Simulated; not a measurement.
**How much do the gradients of SiC with Sn replacing Si depend on the method?**

Cell: a supercell of SiC (zinc blende type, F-43m) built from a structure deposited in the COD, with the ions relaxed around the defect (PBE).

Space group F-43m (No. 216); a = 13.0740 Å.

```csv
site,Wyckoff,site symmetry,x,y,z
Sn,4a,-43m,0.0000,0.0000,0.0000
Si2,48h,..m,0.1683,0.9994,0.1683
Si5,16e,.3m,0.3333,0.8333,0.1667
Si9,16e,.3m,0.6667,0.6667,0.3333
Si15,24f,2.mm,0.5000,0.6667,0.5000
C28,16e,.3m,0.0916,0.9084,0.0916
C29,24g,2.mm,0.2500,0.9165,0.2500
C33,48h,..m,0.5833,0.7502,0.4167
C41,16e,.3m,0.4166,0.5834,0.4166
C54,4c,-43m,0.7500,0.2500,0.7500
```

One atom of each set is listed; the run and its k-mesh use a cell of 54 atoms with edges of 9.24, 9.24, 9.24 Å.

First run. The numbers come from a DFT calculation (PBE, plane waves and PAW, scalar-relativistic, 420 eV cutoff, Γ-centred 3×3×3 k-points, Fermi–Dirac smearing 0.01 eV).

```json
{"site": "Sn", "V_zz (10²¹ V/m²)": "0.00", "η": "–"}
{"site": "Si2", "V_zz (10²¹ V/m²)": "0.80", "η": "0.59"}
{"site": "Si5", "V_zz (10²¹ V/m²)": "0.045", "η": "0.00"}
{"site": "Si9", "V_zz (10²¹ V/m²)": "-0.053", "η": "0.00"}
{"site": "Si15", "V_zz (10²¹ V/m²)": "-0.020", "η": "0.08"}
{"site": "C28", "V_zz (10²¹ V/m²)": "0.70", "η": "0.00"}
{"site": "C29", "V_zz (10²¹ V/m²)": "-0.63", "η": "0.02"}
{"site": "C33", "V_zz (10²¹ V/m²)": "-0.059", "η": "0.79"}
```

Second run. The same atoms and settings, except that the functional is r2SCAN and the cutoff is 500 eV.

Question: What does the second run give?

Answer: 

```
site    V_zz     η  change of V_zz
  Sn    0.00     –            0.00
 Si2    0.80  0.66            0.00
 Si5   0.047  0.00            0.00
 Si9  -0.048  0.00            0.00
Si15  -0.021  0.12            0.00
 C28    0.68  0.00           -0.02
 C29   -0.64  0.01           -0.01
 C33  -0.057  0.82            0.00
```

No V_zz moves by more than 0.02. In per cent, |V_zz| changes by -1 on Si, -3 to +2 on C (all sites that start above 0.5). Other sites with |V_zz| of 0.02 or less aren't listed. Isomer shifts (Sn against SnO₂, from the density at the nucleus and a line fitted to measured compounds for each functional; the lines scatter by about 0.1 mm/s, so smaller changes between functionals mean little): Sn 1.11 → 1.21 mm/s.

The defect repeats with the cell of 54 atoms, so it feels its images: sites between two images don't show the values beside a lone defect, and zeros or small values of η there can come from the images' arrangement. The relaxation keeps the site symmetry -43m of the start, so the impurity can't leave its site; a start off the site could end lower. Without spin–orbit coupling (the program notes it for Sn) the gradients can shift by some per cent, and by up to a factor of two, as the program warns.
For the first run: The cell keeps the host's lattice, where the PBE pressure is 7 GPa.

Time and hardware: of two timed runs behind this (inputs of 54 atoms), the shorter took 61 s of wall time and the longer 78 s, on one thread of Intel Xeon 6975P-C (Granite Rapids). Launch command: `dft run input.yaml --threads 1 --pin off --max-ram 3072MiB --backend cpu --events-out ev --progress --plain --runs-dir out`. The machines were shared, so the times are rough. The program was a development build.
